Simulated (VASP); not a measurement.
TiAu:

```
CELL_PARAMETERS angstrom
2.98648 0.00000 0.00000
-1.49324 2.58636 0.00000
0.00000 0.00000 4.55402
ATOMIC_POSITIONS crystal
Au 0.33333 0.66667 0.50000
Ti 0.00000 0.00000 0.00000
```

Measurements of this composition are mostly on another form, of space group No. 51.

```yaml
Program: VASP 6.6.1
Task: relaxation of cell and atoms
Functional: SCAN
Dispersion: D4
Potentials_or_basis: VASP PAW PBE potentials, release 64 (Au, Ti_sv)
Cutoff: 600 eV
k_mesh: 10 × 10 × 6
Occupations: fermi-dirac, width 0.05 eV
Spin: no spin polarisation
```

At the start: pressure -7.1 GPa; volume 17.59 Å³/atom.

Problem. How do energy, volume and symmetry change on relaxing?

Solution. Over 18 steps the energy falls by 54.9 meV/atom and the volume is 17.50 Å³/atom (-0.5 %); space group P-6m2 (No. 187, to 0.05 Å).

The path:
```csv
step,energy change (eV),largest force (eV/Å),pressure (GPa),volume (Å³)
1,0.0000,0.0000,-7.14,35.18
2,0.0135,0.0000,12.85,31.32
3,-0.0561,0.0000,1.29,33.22
4,-0.0560,0.0000,0.71,33.33
5,-0.0669,0.0000,0.80,33.47
6,-0.0885,0.0000,1.37,33.84
7,-0.0928,0.0000,1.86,33.99
8,-0.1040,0.0000,2.65,34.23
9,-0.1093,0.0000,-0.48,35.07
10,-0.1095,0.0000,-0.09,34.96
11,-0.1095,0.0000,-0.22,34.99
12,-0.1096,0.0000,-0.20,35.02
13,-0.1097,0.0000,-0.18,35.03
14,-0.1097,0.0000,-0.15,35.06
15,-0.1097,0.0000,-0.17,35.05
16,-0.1098,0.0000,0.10,34.98
17,-0.1098,0.0000,0.08,34.99
18,-0.1098,0.0000,0.00,35.01
```

Final structure:
```cif
data_structure
_symmetry_space_group_name_H-M 'P 1'
_symmetry_Int_Tables_number 1
_cell_length_a 3.1832
_cell_length_b 3.1832
_cell_length_c 3.9894
_cell_angle_alpha 90.000
_cell_angle_beta 90.000
_cell_angle_gamma 120.000
_cell_volume 35.01
loop_
_atom_site_label
_atom_site_type_symbol
_atom_site_fract_x
_atom_site_fract_y
_atom_site_fract_z
_atom_site_occupancy
Au1 Au 0.33333 0.66667 0.50000 1
Ti1 Ti 0.00000 0.00000 0.00000 1
```

Caveat: the PAW data sets were made with another functional, which shifts forces and pressure a little; pairwise dispersion overbinds metals, which lowers pressure and volume.

Run time: the SCAN+D4 cell relaxation behind this (2 atoms in its input) needed 26 min of wall time on one MPI rank of Intel Xeon Platinum 8375C (Ice Lake). The command was `mpirun -np 1 vasp_std > vasp.out`. The host was shared, so the time is rough.
